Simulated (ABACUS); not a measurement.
# BeSe (F-43m) in ABACUS: single point with PBEsol

Aim: the single point of BeSe with PBEsol.

Program: ABACUS 3.10.1. These are calculated values, not measurements. Logs are shortened: lines on timing, memory, paths and dates and some standing lists are left out, and cuts for length are marked.

### 1 Starting point

It takes space group F-43m (No. 216, cubic). The conventional cell has a = 5.070 Å, b = 5.070 Å, c = 5.070 Å, α = 90.00°, β = 90.00°, γ = 90.00°. Se (site symmetry -43m) is surrounded by 4 Be at 2.20 Å. Be (site symmetry -43m) is surrounded by 4 Se at 2.20 Å.

### 2 Single point, PBEsol

File INPUT:

```
INPUT_PARAMETERS
suffix              BeSe
calculation         scf
basis_type          pw
pseudo_dir          ./
symmetry            1
dft_functional      pbesol
ecutwfc             89
pseudo_rcut         7
nspin               1
nbands              20
ks_solver           dav
smearing_method     fd
smearing_sigma      0.00367493
scf_thr             1e-08
scf_nmax            100
mixing_type         broyden
mixing_beta         0.7
cal_force           1
cal_stress          1
out_chg             1
kpar                4
```

File STRU:

```
ATOMIC_SPECIES
Se 78.9710 34_Se_16_1.9_2.1_pbe_n_v1.0.upf
Be 9.0122 04_Be_4_1.8_1.9_pbe_v1.0.upf

LATTICE_CONSTANT
1.8897261246

LATTICE_VECTORS
0.0000000000 2.5350000000 2.5350000000
2.5350000000 0.0000000000 2.5350000000
2.5350000000 2.5350000000 0.0000000000

ATOMIC_POSITIONS
Direct

Se
0.0
1
0.7500000000 0.7500000000 0.7500000000 1 1 1

Be
0.0
1
0.0000000000 0.0000000000 0.0000000000 1 1 1
```

File KPT:

```
K_POINTS
0
Gamma
7 7 7 0 0 0
```

Potentials or basis: SPMS ONCV 1.0 PBE, plane waves.

Run with:

```
$ OMP_NUM_THREADS=1 mpirun -np 4 abacus > log
```

running log:

```text
ABACUS v3.10.1

               Atomic-orbital Based Ab-initio Computation at UStc

 ------------------------------------------------------------------------------------

 READING GENERAL INFORMATION
                           global_out_dir = OUT.BeSe/
                           global_in_card = INPUT
                               pseudo_dir = ./
                              orbital_dir =
                                    DSIZE = 4
                                    GSIZE = 1

 READING UNITCELL INFORMATION
                                    ntype = 2
                  lattice constant (Bohr) = 1.88973
              lattice constant (Angstrom) = 1

 READING ATOM TYPE 1
                               atom label = Se
                      L=0, number of zeta = 1
                      L=1, number of zeta = 1
                      L=2, number of zeta = 1
             number of atom for this type = 1

 READING ATOM TYPE 2
                               atom label = Be
                      L=0, number of zeta = 1
                      L=1, number of zeta = 1
                      L=2, number of zeta = 1
             number of atom for this type = 1

                        TOTAL ATOM NUMBER = 2
DIRECT COORDINATES
    atom                   x                   y                   z     mag                  vx                  vy                  vz
taud_Se1            0.7500000000        0.7500000000        0.7500000000  0.0000        0.0000000000        0.0000000000        0.0000000000
taud_Be1            0.0000000000        0.0000000000        0.0000000000  0.0000        0.0000000000        0.0000000000        0.0000000000

                          Volume (Bohr^3) = 219.867
                             Volume (A^3) = 32.5809

 Lattice vectors: (Cartesian coordinate: in unit of a_0)
                   +0              +2.535              +2.535
               +2.535                  +0              +2.535
               +2.535              +2.535                  +0
 Reciprocal vectors: (Cartesian coordinate: in unit of 2 pi/a_0)
            -0.197239           +0.197239           +0.197239
            +0.197239           -0.197239           +0.197239
            +0.197239           +0.197239           -0.197239
 The esolver type has been set to : ksdft_pw

                PAO radial cut off (Bohr) = 7

 Read in pseudopotential file is 34_Se_16_1.9_2.1_pbe_n_v1.0.upf
                     pseudopotential type = NC
          exchange-correlation functional = PBE
                 nonlocal core correction = 1
                        valence electrons = 16
                                     lmax = 2
                           number of zeta = 3
                     number of projectors = 6
                           L of projector = 0
                           L of projector = 0
                           L of projector = 1
                           L of projector = 1
                           L of projector = 2
                           L of projector = 2
 XC functional updated to : pbesol
          exchange-correlation functional = PBESOL
                PAO radial cut off (Bohr) = 7

 Read in pseudopotential file is 04_Be_4_1.8_1.9_pbe_v1.0.upf
                     pseudopotential type = NC
          exchange-correlation functional = PBE
                 nonlocal core correction = 0
                        valence electrons = 4
                                     lmax = 1
                           number of zeta = 2
                     number of projectors = 4
                           L of projector = 0
                           L of projector = 0
                           L of projector = 1
                           L of projector = 1
 XC functional updated to : pbesol
          exchange-correlation functional = PBESOL
     initial pseudo atomic orbital number = 11

 SETUP THE ELECTRONS NUMBER
            electron number of element Se = 16
      total electron number of element Se = 16
            electron number of element Be = 4
      total electron number of element Be = 4
            AUTOSET number of electrons:  = 20
                           occupied bands = 10
                                   NBANDS = 20
                                   NLOCAL = 18

%%%%%%%%%%%%%%%%%%%%%%%%%%%%%%%%%%%%%%%%%%%%%%%%%%%%%%%%%%%%%%%%%%%%%%%%%%%%%%%%%%%%%%%%%%%%%%%%%%%%%%%%%%
 Warning: the number of valence electrons in pseudopotential > 6 for Se: [Ar] 3d10 4s2 4p4
 Warning: the number of valence electrons in pseudopotential > 2 for Be: [He] 2s2
 Pseudopotentials with additional electrons can yield (more) accurate outcomes, but may be less efficient.
 If you're confident that your chosen pseudopotential is appropriate, you can safely ignore this warning.
%%%%%%%%%%%%%%%%%%%%%%%%%%%%%%%%%%%%%%%%%%%%%%%%%%%%%%%%%%%%%%%%%%%%%%%%%%%%%%%%%%%%%%%%%%%%%%%%%%%%%%%%%%

 SETUP THE PLANE WAVE BASIS
 energy cutoff for charge/potential (unit:Ry) = 356
            fft grid for charge/potential = [ 45, 45, 45 ]
                        fft grid division = [ 1, 1, 1 ]
        big fft grid for charge/potential = [ 45, 45, 45 ]
                                     nbxx = 91125
                                     nrxx = 91125

 SETUP PLANE WAVES FOR CHARGE/POTENTIAL
                    number of plane waves = 25101
                         number of sticks = 1135

 PARALLEL PW FOR CHARGE/POTENTIAL
     PROC   COLUMNS(POT)             PW
        1           1135          25101
 --------------- sum -------------------
        1           1135          25101
                            number of |g| = 279
                                  max |g| = 32.1729
                                  min |g| = 0

----------- Double Check Mixing Parameters Begin ------------
mixing_type: broyden
mixing_beta: 0.7
mixing_gg0: 1
mixing_gg0_min: 0.1
mixing_ndim: 8
----------- Double Check Mixing Parameters End ------------

 LATTICE VECTORS: (CARTESIAN COORDINATE: IN UNIT OF A0)
                   +0              +2.535              +2.535
               +2.535                  +0              +2.535
               +2.535              +2.535                  +0
                       right hand lattice = 1
                                   NORM_A = 3.58503
                                   NORM_B = 3.58503
                                   NORM_C = 3.58503
                           ALPHA (DEGREE) = 60
                           BETA  (DEGREE) = 60
                           GAMMA (DEGREE) = 60

 The lattice vectors have been changed (STRU_SIMPLE.cif)

(for optimal symmetric configuration:)
                             BRAVAIS TYPE = 3
                     BRAVAIS LATTICE NAME = 03. Cubic F (face-centered)
                                    ibrav = 3
                                    IBRAV = 3
                                  BRAVAIS = FACE CENTERED CUBIC
                       LATTICE CONSTANT A = 5.07
Original cell was already a primitive cell.
                        ROTATION MATRICES = 48
              PURE POINT GROUP OPERATIONS = 24
                   SPACE GROUP OPERATIONS = 24
                                       C2 = 3
                                       C3 = 8
                                       C4 = 0
                                       C6 = 0
                                       S1 = 6
                                       S3 = 0
                                       S4 = 6
                                       S6 = 0
                              POINT GROUP = T_d
                                       C2 = 3
                                       C3 = 8
                                       C4 = 0
                                       C6 = 0
                                       S1 = 6
                                       S3 = 0
                                       S4 = 6
                                       S6 = 0
               POINT GROUP IN SPACE GROUP = T_d

 SETUP K-POINTS
                                    nspin = 1
                   Input type of k points = Monkhorst-Pack(Gamma)
                                   nkstot = 343
                       right hand lattice = 1
(for reciprocal lattice: )
                             BRAVAIS TYPE = 2
                     BRAVAIS LATTICE NAME = 02. Cubic I (body-centered)
                                    ibrav = 2
                       right hand lattice = 1
(for k-lattice: )
                             BRAVAIS TYPE = 2
                     BRAVAIS LATTICE NAME = 02. Cubic I (body-centered)
                                    ibrav = 2
                       right hand lattice = 1
                        ROTATION MATRICES = 48
                               nkstot_ibz = 20
K-POINTS REDUCTION ACCORDING TO SYMMETRY
     IBZ    DIRECT_X    DIRECT_Y    DIRECT_Z  WEIGHT  ibz2bz
       1  0.00000000  0.00000000  0.00000000  0.0029       0
       2  0.14285714  0.14285714  0.14285714  0.0233       1
       3  0.28571429  0.28571429  0.28571429  0.0233       2
       4  0.42857143  0.42857143  0.42857143  0.0233       3
       5  0.14285714  0.14285714  0.00000000  0.0175       8
       6  0.28571429  0.14285714  0.28571429  0.0700       9
[... 12 lines left out ...]
      19 -0.42857143  0.42857143  0.14285714  0.0700      74
      20 -0.28571429  0.42857143  0.28571429  0.0700      75

                               nkstot now = 20
[... K-POINTS DIRECT COORDINATES: 20 rows ...]

           k-point number in this process = 5
       minimum distributed K point number = 5
[... stars of the k points ...]

[... K-POINTS CARTESIAN COORDINATES: 5 rows ...]

[... K-POINTS DIRECT COORDINATES: 5 rows ...]

 SETUP PLANE WAVES FOR WAVE FUNCTIONS
     energy cutoff for wavefunc (unit:Ry) = 89
              fft grid for wave functions = [ 45, 45, 45 ]
                    number of plane waves = 3695
                         number of sticks = 313

 PARALLEL PW FOR WAVE FUNCTIONS
     PROC   COLUMNS(POT)             PW
        1            313           3695
 --------------- sum -------------------
        1            313           3695

 SETUP NONLOCAL PSEUDOPOTENTIALS IN PLANE WAVE BASIS
 Se non-local projectors:
 projector 1 L=0
 projector 2 L=0
 projector 3 L=1
 projector 4 L=1
 projector 5 L=2
 projector 6 L=2
 Be non-local projectors:
 projector 1 L=0
 projector 2 L=0
 projector 3 L=1
 projector 4 L=1
      TOTAL NUMBER OF NONLOCAL PROJECTORS = 26

 Init Non-Local PseudoPotential table :
 Init Non-Local-Pseudopotential done.

                                     npwx = 3125

 Make real space PAO into reciprocal space.
       max mesh points in Pseudopotential = 701
     dq(describe PAO in reciprocal space) = 0.01
                                    max q = 1136

 number of pseudo atomic orbitals for Se is 3
WARNING: norm of atomic wavefunction # 2 of atomic type Se is 0.999994, renormalized
WARNING: norm of atomic wavefunction # 3 of atomic type Se is 0.99943, renormalized

 number of pseudo atomic orbitals for Be is 2
WARNING: norm of atomic wavefunction # 2 of atomic type Be is 0.998117, renormalized

 -------------------------------------------
 SELF-CONSISTENT
 -------------------------------------------
                                 init_chg = atomic

 PW ALGORITHM --------------- ION=   1  ELEC=   1--------------------------------
 Notice: Threshold on eigenvalues was too large.
 hsover_error=0.2 > DRHO=0.0340734
 Origin diag ethr = 0.01
 New diag ethr = 0.000170367

 Density error is 0.0343860915244
                          Error Threshold = 0.000170366943854
----------------------------------------------------------
     Energy           Rydberg                 eV
----------------------------------------------------------
 E_KohnSham     -256.2170937392      -3486.0123998527
 E_Harris       -255.4659085265      -3475.7920007068
 E_Fermi        0.7123429306         9.6919227860
----------------------------------------------------------
[... 51 lines left out ...]
 Density error is 1.36543979403e-09
                          Error Threshold = 7.83120653629e-11
----------------------------------------------------------
     Energy           Rydberg                 eV
----------------------------------------------------------
 E_KohnSham     -256.2177965143      -3486.0219615992
 E_KS(sigma->0) -256.2177965143      -3486.0219615991
 E_Harris       -256.2181185071      -3486.0263425364
 E_band         -39.6382992447       -539.3067287573
 E_one_elec     -134.9177076661      -1835.6495853571
 E_Hartree      66.2954590673        901.9959948415
 E_xc           -46.7185243543       -635.6381333700
 E_Ewald        -140.8770235613      -1916.7302377135
 E_entropy(-TS) -0.0000000000        -0.0000000000
 E_descf        0.0000000000         0.0000000000
 E_exx          0.0000000000         0.0000000000
 E_Fermi        0.7327879051         9.9700909343
----------------------------------------------------------

 charge density convergence is achieved
 final etot is -3486.0219616 eV
 EFERMI = 9.9700909343 eV

 STATE ENERGY(eV) AND OCCUPATIONS    NSPIN == 1
 1/5 kpoint (Cartesian) = 0.0000 0.0000 0.0000 (3119 pws)
       1       -90.6961     0.00583090
       2       -38.2092     0.00583090
       3       -38.2092     0.00583090
       4       -38.2092     0.00583090
       5       -38.1980     0.00583090
       6       -38.1980     0.00583090
[... 100 lines left out ...]
      19        23.9870        0.00000
      20        25.2823        0.00000

------------------------------------------------------------------------------------------
 TOTAL-FORCE (eV/Angstrom)
------------------------------------------------------------------------------------------
                       Se1         0.0000000000         0.0000000000         0.0000000000
                       Be1         0.0000000000         0.0000000000         0.0000000000
------------------------------------------------------------------------------------------

----------------------------------------------------------------
 TOTAL-STRESS (KBAR)
----------------------------------------------------------------
        22.9443533289        -0.0000000000         0.0000000000
        -0.0000000000        22.9443533289         0.0000000000
        -0.0000000000         0.0000000000        22.9443533289
----------------------------------------------------------------
 TOTAL-PRESSURE: 22.944353 KBAR

 --------------------------------------------
 !FINAL_ETOT_IS -3486.0219615991545652 eV
 --------------------------------------------
```

Run time: 3.4 s. Hardware: 4 MPI ranks of AMD EPYC 9R45 (Zen 5), shared host; peak memory 0.36 GiB.

What came out:

```yaml
Free_energy: -3486.0220 eV
Pressure: 2.3 GPa
Band_gap_on_the_k_mesh: 2.57 eV, indirect (least direct gap 4.58 eV)
```

Levels at points of the mesh, in eV from the valence-band top:
```csv
k point,band 6,band 7,band 8,band 9,band 10,band 11,band 12,band 13,band 14,band 15
"(0.00, 0.00, 0.00)",-46.65,-14.10,0.00,0.00,0.00,4.58,5.02,5.02,5.02,12.24
```

Caveat: the potentials were made for another functional, which shifts forces and pressure; an odd mesh through Γ misses points on the zone boundary, where band edges often lie.
